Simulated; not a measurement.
**Calculated gradients around a point defect for PbSe with Cu replacing Pb**

Defect: Cu replacing Pb, cell charge -1, 54 atoms; a supercell of PbSe (rock salt type, Fm-3m) built from a structure deposited in the COD, with all atoms left at the host's positions.

Space group Fm-3m (No. 225); a = 18.3639 Å.

```csv
site,Wyckoff,site symmetry,x,y,z
Cu,4a,m-3m,0.0000,0.0000,0.0000
Pb2,48h,m.m2,0.1667,0.1667,0.0000
Pb5,32f,.3m,0.3333,0.1667,0.1667
Pb15,24e,4m.m,0.5000,0.5000,0.3333
Se28,32f,.3m,0.1667,0.1667,0.1667
Se30,24e,4m.m,0.5000,0.5000,0.1667
Se32,48i,m.m2,0.5000,0.3333,0.3333
Se41,4b,m-3m,0.5000,0.5000,0.5000
```

One atom of each set is listed; the run and its k-mesh use a cell of 54 atoms with edges of 12.99, 12.99, 12.99 Å.

All values are calculated (DFT, PBE, plane waves and PAW, scalar-relativistic, 420 eV cutoff, Γ-centred 2×2×2 k-points, Fermi–Dirac smearing 0.01 eV, cell charge -1), not measured.

V_zz is the principal component of the electric field gradient with the largest magnitude, η = (V_xx − V_yy)/V_zz and C_Q = eQV_zz/h.

Moments used: Q(63Cu) = -220.0 mb. A dash for C_Q marks nuclei without such a moment.

Problem. List the sites by distance from the defect with their parameters.

Solution. The run is not spin-polarised.

```
site  atoms alike  distance (Å)  V_zz (10²¹ V/m²)     η  C_Q (MHz)
  Cu            1          0.00              0.00     –          0
Se30            6          3.06             -1.58  0.00          –
 Pb2           12          4.33              2.12  0.78          –
Se28            8          5.30             -0.12  0.00          –
Pb15            6          6.12             -4.05  0.00          –
Se32           12          6.84              0.78  0.12          –
 Pb5            8          7.50             0.057  0.00          –
Se41            1          9.18              0.00     –          –
```

In the pure host every site is cubic and has no gradient, so all of these come from the defect and its images.

The impurity has 6 Se at 3.06 Å.

The defect repeats with the cell of 54 atoms, so it feels its images. Se32, Pb5 and Se41 lie about as near to a second image as to the first, so V_zz and η there (zeros too) aren't those beside a lone defect. A uniform background compensates the cell's charge. Spin–orbit coupling is left out, which by the program's warning shifts gradients at and beside heavy atoms such as Pb by some per cent, and by up to a factor of two. With a gap of 0.4 eV on this mesh, small gradients can still move by 0.1 × 10²¹ V/m² or more as the k-mesh gets denser. The neighbours have not yet relaxed around the defect (largest force 0.43 eV/Å), and relaxing can change the values around it severalfold.

The run took 53 s of wall time (3.3 min of CPU time) and 7.6 GiB at its peak, on 4 threads of Intel Xeon 6975P-C (Granite Rapids) (x86_64; 16 cores open to the job, memory cap 10.0 GiB, no GPU), a shared host with a load of 0.4 a core.
